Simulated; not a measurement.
**Compressing NaScO2: a fit and a missing row**

NaScO2, R-3m, a = 3.179 Å, c = 16.423 Å. The structure is a COD entry; whether it is the stable form wasn't checked. The program: PBE, PAW, 420 eV, Γ-centred 9×9×9 mesh on 4 atoms, Gaussian smearing 0.02 eV; no spin polarisation. Shape and atoms are relaxed at each volume; pressure is positive in compression.

```
V (Å³/atom) P (GPa)
     10.542        ?
     10.902    11.69
     11.261     7.15
     11.621     3.30
     11.980     0.01
     12.339    -2.77
     12.699    -5.14
     13.178    -7.76
```

Task: Take V0 = 11.980 Å³/atom, count pressures from its P0 = 0.01 GPa, fit the third-order Birch–Murnaghan form to the other rows, and predict the missing pressure.

Result: With the Eulerian strain f = ½[(V0/V)^(2/3) − 1] and y = (P − P0)/[3f(1 + 2f)^(5/2)], the form is the line y = B0 + 1.5 B0 (B0′ − 4) f. Rows (f, y): 0.03244, 102.6; 0.02106, 101.9; 0.01025, 101.7; -0.00975, 99.8; -0.01906, 99.3; -0.03078, 98.6. Means f = 0.0006933, y = 100.65; Σ(Δf)² = 0.003004, ΣΔfΔy = 0.1975; the slope is their ratio. y = 100.6 + 65.74 f GPa, so B0 = 100.6 GPa and B0′ = 4 + 2 × (65.74)/(3 × 100.6) = 4.44. At V = 10.542, f = 0.04449, y = 103.52 and P = 17.11 GPa. The run gave 17.06 GPa, so the fit is 0.05 GPa too high, a small miss on the scale of the series.

Cost: 8 runs of about 5.2 core-minutes in all, on Intel Xeon Processor @ 2.50GHz (Skylake/Cascade Lake) (shared hosts).